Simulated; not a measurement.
# ZrO2 (P2_1/c): settings compared

One crystal, ZrO2, is run at these levels: PBE+U, revPBE, PBE; tasks: band structure, single point, equation of state.

All numbers are computed with an electronic-structure code; they aren't measurements. Logs are shortened: lines on timing, memory, paths and dates and some standing lists are left out, and cuts for length are marked.

**Measured values to compare with.**

“The Role of Oxygen Vacancies in Phase Transition and the Optical Absorption Properties within Nanocrystalline ZrO2”, 2024, pmc:11173411 quotes, for a bulk crystal of ZrO2: band gap 5.83 eV (direct).

How close the calculation comes is told below.

## (1) Starting point

It takes space group P2_1/c (No. 14, monoclinic). The conventional cell has a = 5.149 Å, b = 5.202 Å, c = 5.323 Å, α = 90.00°, β = 99.16°, γ = 90.00°. Around Zr (site symmetry 1) lie 7 O at 2.05 to 2.27 Å. O (site symmetry 1) has 3 Zr at 2.05 to 2.16 Å as nearest neighbours. O (site symmetry 1) is surrounded by 4 Zr at 2.15 to 2.27 Å.

## (2) Band structure, PBE+U

input.yaml

```yaml
crystal:
  lattice:
    - [5.1487, 0.0, 0.0]
    - [0.0, 5.2023, 0.0]
    - [-0.8477618041, 0.0, 5.2551587544]
  atoms:
    - { symbol: Zr, position: [0.2762, 0.4603, 0.709] }
    - { symbol: Zr, position: [0.7238, 0.9603, 0.791] }
    - { symbol: Zr, position: [0.7238, 0.5397, 0.291] }
    - { symbol: Zr, position: [0.2762, 0.0397, 0.209] }
    - { symbol: O, position: [0.0694, 0.1685, 0.8463] }
    - { symbol: O, position: [0.9306, 0.6685, 0.6537] }
    - { symbol: O, position: [0.9306, 0.8315, 0.1537] }
    - { symbol: O, position: [0.0694, 0.3315, 0.3463] }
    - { symbol: O, position: [0.449, 0.7441, 0.9792] }
    - { symbol: O, position: [0.551, 0.2441, 0.5208] }
    - { symbol: O, position: [0.551, 0.2559, 0.0208] }
    - { symbol: O, position: [0.449, 0.7559, 0.4792] }
hamiltonian:
  xc: pbe
  pseudopotentials: { kind: paw }
  hubbard: { sites: [{ species: Zr, l: d, u_eff: 1.0 }] }
kpoints:
  mp_grid: { grid: [5, 5, 5] }
  band_path:
    path:
      - [[0.0, 0.0, 0.0], [0.0, 0.0, 0.5], [-0.433986103, 0.0, 0.5714582014], [-0.5, 0.0, 0.5], [-0.5, 0.5, 0.5], [-0.566013897, 0.5, 0.4285417986], [-0.5, 0.5, 0.0], [-0.5, 0.0, 0.0], [-0.566013897, 0.0, 0.4285417986]]
      - [[-0.433986103, 0.5, 0.5714582014], [0.0, 0.5, 0.5], [0.0, 0.5, 0.0]]
      - [[0.0, 0.0, 0.5], [0.0, 0.5, 0.5]]
    npoints: 10
scf:
  occupations: { method: fermi_dirac, width: 0.05 }
  n_extra_bands: 30
output:
  forces: true
  stress: true
  eigenvalues: true
  fatbands: true
```

Potentials or basis: built-in PAW.

The run is started by

```
$ dft run input.yaml --threads 2 --pin off --max-ram 5120MiB --backend cpu --events-out ev --progress --plain --runs-dir out
```

Log:

```text
Warning: RAYON_NUM_THREADS=2 ignored (pool sized by the plan → 2); use --threads N
Zr: projections on atomic orbitals take those of the free atom [Ar 3d10] 4s2 4p6 4d2 5s2, of charge +0.00 (hamiltonian.pseudopotentials.projection_atoms); the dataset's partial waves leave at most 4.4e-6 of an orbital's norm unspanned inside its sphere
O: projections on atomic orbitals take those of the free atom [He] 2s2 2p4, of charge +0.00 (hamiltonian.pseudopotentials.projection_atoms); the dataset's partial waves leave at most 1.9e-8 of an orbital's norm unspanned inside its sphere
scf.n_extra_bands = 30 over 48 filled bands (N_el = 96.0): the run solves 78 bands
Engine: dft, aarch64-unknown-linux-gnu
Pseudopotentials: kind: paw
Pseudopotential: Zr, paw, valence charge 12, recommended cutoff 420 eV (normal), Zr.paw
Pseudopotential: O, paw, valence charge 6, recommended cutoff 420 eV (normal), O.paw
Functional definition: PBE
  parameter kappa = 0.804
  parameter beta = 0.06672455060314922
  exchange = pbe_x(kappa = kappa, mu = beta*pi^2/3)
  correlation = pbe_c(beta = beta)
Crystal: 12 atoms, lattice volume = 140.760 Å³
Basis set: ecut = 420 eV, 2755 PW (Γ), exchange–correlation on 72×72×72 points (8 copies of the dense FFT grid, shifted against one another)
Bands: 78, of which v1, the nominal top of the filled ones, is band 48 counted from 1 (47 counted from 0)
Symmetry: 4 space group operations
Space group: P21/c (ITA 14), of the structure as read, at distance tolerance 5.2e-5 Å
k-points: 39 of 125
Non-local potential: Zr, projectors of the file, l = 0: 3, l = 1: 2, l = 2: 2, l = 3: 2
Non-local potential: O, projectors of the file, l = 0: 2, l = 1: 2, l = 2: 1
PAW form: soft (Blöchl's): semilocal exchange-correlation on the pseudo side does not see the compensation charge
PAW one-centre angular grid: Zr, 590 points (default); XC on 64 Gauss nodes
PAW one-centre angular grid: O, 110 points (default); XC on 64 Gauss nodes
Initial density: superposition of atomic densities (chi_scale 0.1, normalization cell, long waves of neutral atoms under a Hubbard term (reshape's long-wave potential 0.02 eV rms, cloud 2.41 Å wide))
Initial wavefunctions: pseudopotential atomic-orbital guess
Functional: x = pbe(κ = 0.804, μ = 0.2195149727645171), c = pbe(β = 0.06672455060314922)
SCF iter   1: F=—  HF=-21293.382415 eV  |F-HF|=—  |Δ(HF+E_count)|=         —  Δρ=6.02e-2  dr2=5.18e0  ethr=3.10e-3  ⟨swp⟩=5.1  Hψ=12054  notcnv=0  defer=279
preconditioner: auto → Resta (q_TF=auto, 2.560 Å⁻¹)  ε∞=3.1  [insulator: Δε(μ)=4.022 eV  Ē_g=20.301 eV  σ=0.050 eV  W_gap=1.00  n_scr=34 (ndim 8)  ℏωp=29.4 eV  f_vac=0.000  D(μ)=0.00/eV (n_scr^D=0)  ε∞_Penn≈3.1]
SCF iter   2: F=—  HF=-21292.706923 eV  |F-HF|=—  |Δ(HF+E_count)|=   6.75e-1  Δρ=3.56e-2  dr2=1.19e0  ethr=3.10e-3  ⟨swp⟩=2.3  Hψ=4525  notcnv=0  defer=928
SCF iter   3: F=—  HF=-21292.684101 eV  |F-HF|=—  |Δ(HF+E_count)|=   2.28e-2  Δρ=1.52e-2  dr2=3.76e-1  ethr=1.24e-3  ⟨swp⟩=2.0  Hψ=3282  notcnv=0  defer=928
SCF iter   4: F=—  HF=-21292.694599 eV  |F-HF|=—  |Δ(HF+E_count)|=   1.05e-2  Δρ=3.28e-3  dr2=1.39e-2  ethr=3.91e-4  ⟨swp⟩=2.7  Hψ=4560  notcnv=0  defer=935
SCF iter   5: F=—  HF=-21292.704366 eV  |F-HF|=—  |Δ(HF+E_count)|=   9.77e-3  Δρ=3.03e-3  dr2=1.11e-2  ethr=1.45e-5  ⟨swp⟩=2.0  Hψ=3681  notcnv=0  defer=935
SCF iter   6: F=—  HF=-21292.703223 eV  |F-HF|=—  |Δ(HF+E_count)|=   1.14e-3  Δρ=5.19e-4  dr2=3.15e-4  ethr=1.16e-5  ⟨swp⟩=2.0  Hψ=3484  notcnv=0  defer=935
SCF iter   7: F=—  HF=-21292.703762 eV  |F-HF|=—  |Δ(HF+E_count)|=   5.39e-4  Δρ=8.48e-5  dr2=7.63e-6  ethr=3.28e-7  ⟨swp⟩=2.0  Hψ=3341  notcnv=0  defer=935
SCF iter   8: F=—  HF=-21292.703777 eV  |F-HF|=—  |Δ(HF+E_count)|=   1.47e-5  Δρ=1.59e-5  dr2=3.32e-7  ethr=7.94e-9  ⟨swp⟩=2.0  Hψ=3897  notcnv=0  defer=935
SCF iter   9: F=-21292.703777 eV  HF=-21292.703777 eV  |F-HF|=7.98e-9  |Δ(HF+E_count)|=   5.51e-7  Δρ=4.05e-6  dr2=2.03e-8  ethr=1.04e-10  ⟨swp⟩=11.2  Hψ=16887  notcnv=0
SCF 1 converged in 9 iterations: F = -21292.703777 eV  dr2 = 2.03e-8
NSCF: frozen V_eff on 113 k-points
SCF converged after 9 iterations
Free energy (F): -21292.703777 eV
Harris-Foulkes:  -21292.703777 eV  (|F-HF|=7.98e-9)
Internal energy: -21292.703777 eV  (E = F + TS)
E sigma→0 (E₀):  -21292.703777 eV
Fermi energy:    12.546345 eV
--- Per-component energies (eV) ---
  E_band       = -359.311215
  E_kinetic    = 2753.036921
  E_local      = -5081.891775  (includes V_loc(G=0)·N_el)
  E_nonlocal   = 684.903020
  E_hartree    = 1707.032391
  E_xc         = -1247.952549
  E_vxc        = -1531.260476  (∫ρ·V_xc dr)
  E_hubbard    = 3.344889  (on-site DFT+U / exact-exchange correction)
  E_vhub       = 2.372909  (the Hubbard potential's part of the band-sum identity)
  E_paw        = -13076.006368  (= ΣΔE_a)
  E_vpaw       = -600.557811  (= ΣTr[D̂ρ^β])
  E_aug_tail   = 0.019984  (compensation charges beyond the density's cutoff)
  E_ewald      = -7035.190292
  E_smearing   = -0.000000  (= −TS)
  E_closure    = 0.000000  (closes the sum)
  Σ components = -21292.703777   (vs F -21292.703777, Δ=0.00e0)
--- Forces (eV/Å), atoms counted from 1 ---
  atom   1  Zr    -0.02489188    -0.07224358     0.05161578
  atom   2  Zr     0.02489188    -0.07224358    -0.05161578
  atom   3  Zr     0.02489188     0.07224358    -0.05161578
  atom   4  Zr    -0.02489188     0.07224358     0.05161578
  atom   5  O     -0.03034521     0.00442743    -0.05509483
  atom   6  O      0.03034521     0.00442743     0.05509483
  atom   7  O      0.03034521    -0.00442743     0.05509483
  atom   8  O     -0.03034521    -0.00442743    -0.05509483
  atom   9  O     -0.03118824    -0.10550598    -0.01198142
  atom  10  O      0.03118824    -0.10550598     0.01198142
  atom  11  O      0.03118824     0.10550598     0.01198142
  atom  12  O     -0.03118824     0.10550598    -0.01198142
  max |Σ_I F_I| component: 6.94e-18 eV/Å
--- Stress (GPa, compression-positive) ---
        5.965487       0.000000      -0.246845
        0.000000       6.426423       0.000000
       -0.246845       0.000000       5.655733
  P = ⅓ Tr σ = 6.0159 GPa (60.159 kbar)
--- Band table (eV; the first three rows and the last of 39) ---
  k-point 0: bands = ["-37.1081", "-37.0453", "-37.0371", "-37.0368", "-15.7310", "-15.6722", "-15.6657", "-15.3300", "-15.2493", "-15.1944", "-15.1382", "-15.1065", "-15.0683", "-15.0360", "-14.9937", "-14.9180", "-7.0214", "-5.9933", "-5.8373", "-5.7548", "-5.1831", "-5.1245", "-4.9290", "-4.8273", "5.6205", "5.6488", "6.0782", "6.2044", "6.2200", "6.5886", "7.4027", "7.5582", "7.8172", "8.0164", "8.0789", "8.1377", "8.7221", "8.7652", "8.8403", "8.8735", "8.9807", "9.4220", "9.5141", "9.8044", "10.0303", "10.1093", "10.3961", "10.6231", "14.7984", "15.1704", "15.4172", "15.6972", "15.7829", "16.1516", "16.2474", "16.5363", "16.5876", "17.0675", "17.0961", "17.2123", "17.4691", "17.6598", "17.9860", "18.7244", "18.7557", "19.0568", "19.7800", "19.9717", "20.4060", "22.6103", "22.8951", "23.0146", "23.7989", "23.9980", "24.9613", "25.0747", "25.3271", "25.5623"]
  k-point 1: bands = ["-37.1021", "-37.0505", "-37.0378", "-37.0375", "-15.6940", "-15.6369", "-15.6089", "-15.3709", "-15.3043", "-15.1626", "-15.1349", "-15.1276", "-15.0732", "-15.0345", "-15.0026", "-14.9768", "-6.8642", "-5.9488", "-5.8228", "-5.7446", "-5.2440", "-5.1744", "-5.0077", "-4.8660", "5.7160", "5.8344", "6.1598", "6.3231", "6.4629", "6.7047", "7.2702", "7.5149", "7.6651", "7.9026", "8.0705", "8.2567", "8.4067", "8.6518", "8.7263", "8.9940", "9.0911", "9.2399", "9.4277", "9.7999", "9.9384", "10.0623", "10.2747", "10.4699", "14.8475", "15.1777", "15.2315", "15.6761", "15.9956", "16.1540", "16.4421", "16.4926", "16.7339", "16.8467", "17.2330", "17.5072", "17.6329", "17.8145", "18.0012", "18.6878", "18.7238", "19.1333", "19.5728", "20.0137", "20.3033", "21.7114", "23.0725", "23.3225", "24.0397", "24.0814", "24.7629", "25.3506", "25.5779", "25.6883"]
  k-point 2: bands = ["-37.0860", "-37.0660", "-37.0386", "-37.0383", "-15.5910", "-15.5518", "-15.4914", "-15.4390", "-15.4120", "-15.2432", "-15.1172", "-15.1068", "-15.0957", "-15.0670", "-15.0287", "-15.0220", "-6.4599", "-5.9910", "-5.8460", "-5.7860", "-5.2634", "-5.1662", "-5.1650", "-4.9985", "5.9838", "6.2182", "6.3391", "6.5469", "6.9657", "7.0073", "7.1264", "7.1737", "7.2986", "7.8691", "7.9272", "8.0295", "8.1725", "8.5011", "8.5581", "8.9994", "9.0364", "9.2533", "9.3297", "9.7139", "9.9084", "9.9447", "10.1007", "10.2207", "14.9569", "15.0874", "15.2656", "15.4311", "16.1861", "16.2053", "16.6376", "16.6826", "16.7347", "16.7786", "17.3538", "17.5589", "18.1264", "18.1437", "18.3459", "18.6234", "18.6641", "19.0896", "19.4536", "20.0058", "20.1712", "20.5119", "23.3217", "23.7175", "23.9898", "24.4858", "24.5960", "25.1360", "25.7878", "26.0543"]
  k-point 38: bands = ["-37.0741", "-37.0636", "-37.0443", "-37.0410", "-15.6681", "-15.6337", "-15.5647", "-15.5002", "-15.3029", "-15.2052", "-15.1345", "-15.0982", "-15.0494", "-15.0313", "-14.9985", "-14.9758", "-6.3545", "-6.1180", "-5.8591", "-5.8144", "-5.2769", "-5.2368", "-4.9967", "-4.9828", "6.1563", "6.3099", "6.5217", "6.5509", "6.6870", "6.9075", "7.0606", "7.0983", "7.5150", "7.8538", "7.9994", "8.2914", "8.3543", "8.4245", "8.7765", "9.0028", "9.0874", "9.3338", "9.4059", "9.4436", "9.6918", "9.7421", "9.8592", "9.9929", "14.9223", "15.0437", "15.3222", "15.5477", "16.0007", "16.0468", "16.1784", "16.2999", "16.5170", "16.7206", "17.2678", "17.5177", "17.8234", "17.9106", "18.5464", "19.0165", "19.2167", "19.4450", "19.7871", "20.0012", "20.7926", "21.4134", "21.7762", "22.1753", "23.4738", "23.7209", "24.4065", "24.7903", "26.4626", "26.6665"]
Occupation matrices written to <dir>
```

Run time: 55 s. Hardware: 2 threads of Arm Neoverse V1, shared host; peak memory 1.3 GiB.

What came out:

* Free energy: -21292.7038 eV
* Pressure: 6.0 GPa
* Largest force: 0.111 eV/Å
* Band gap on the k mesh: 3.84 eV, indirect (least direct gap 3.90 eV)
* Band gap along the path: 3.82 eV, indirect (least direct gap 3.87 eV)

Forces on the atoms (eV/Å):
```
Zr  -0.025 -0.072  0.052
Zr   0.025 -0.072 -0.052
Zr   0.025  0.072 -0.052
Zr  -0.025  0.072  0.052
O   -0.030  0.004 -0.055
O    0.030  0.004  0.055
O    0.030 -0.004  0.055
O   -0.030 -0.004 -0.055
O   -0.031 -0.106 -0.012
O    0.031 -0.106  0.012
O    0.031  0.106  0.012
O   -0.031  0.106 -0.012
```

Stress tensor (GPa, compression positive):
```
 5.97  0.00 -0.25
 0.00  6.43  0.00
-0.25  0.00  5.66
```

Levels at the corners of the path, in eV from the valence-band top:
| point | band 45 | band 46 | band 47 | band 48 | band 49 | band 50 | band 51 | band 52 |
| --- | --- | --- | --- | --- | --- | --- | --- | --- |
| Γ | -0.59 | -0.51 | -0.23 | 0.00 | 4.18 | 4.55 | 4.79 | 5.07 |
| Y | -0.78 | -0.78 | -0.46 | -0.46 | 4.40 | 4.40 | 4.71 | 4.71 |
| H | -1.01 | -0.72 | -0.63 | -0.34 | 3.95 | 4.12 | 4.97 | 5.02 |
| C | -0.94 | -0.94 | -0.48 | -0.48 | 4.02 | 4.02 | 5.02 | 5.02 |
| E | -1.01 | -1.01 | -0.70 | -0.70 | 4.25 | 4.25 | 4.77 | 4.77 |
| M1 | -1.00 | -1.00 | -0.68 | -0.68 | 4.26 | 4.26 | 4.79 | 4.79 |
| A | -0.94 | -0.94 | -0.57 | -0.57 | 4.43 | 4.43 | 4.76 | 4.76 |
| X | -0.73 | -0.55 | -0.42 | -0.07 | 3.82 | 4.68 | 4.73 | 4.90 |
| H1 | -1.01 | -0.72 | -0.63 | -0.34 | 3.95 | 4.12 | 4.97 | 5.02 |
| M | -1.00 | -1.00 | -0.68 | -0.68 | 4.26 | 4.26 | 4.79 | 4.79 |
| D | -0.89 | -0.89 | -0.65 | -0.65 | 4.52 | 4.52 | 4.68 | 4.68 |
| Z | -0.81 | -0.81 | -0.44 | -0.44 | 4.64 | 4.64 | 5.04 | 5.04 |
| Y | -0.78 | -0.78 | -0.46 | -0.46 | 4.40 | 4.40 | 4.71 | 4.71 |
| D | -0.89 | -0.89 | -0.65 | -0.65 | 4.52 | 4.52 | 4.68 | 4.68 |

Eigenvalues of the final occupation matrices:
```csv
site,spin,trace,eigenvalues
site 1,1,1.08,0.16 0.17 0.21 0.26 0.27
site 2,1,1.08,0.16 0.17 0.21 0.26 0.27
site 3,1,1.08,0.16 0.17 0.21 0.26 0.27
site 4,1,1.08,0.16 0.17 0.21 0.26 0.27
```

Caveat: the pressure holds a Pulay correction of +0.7 GPa for the finite cutoff.

(Part 1 of 3 ends here.)
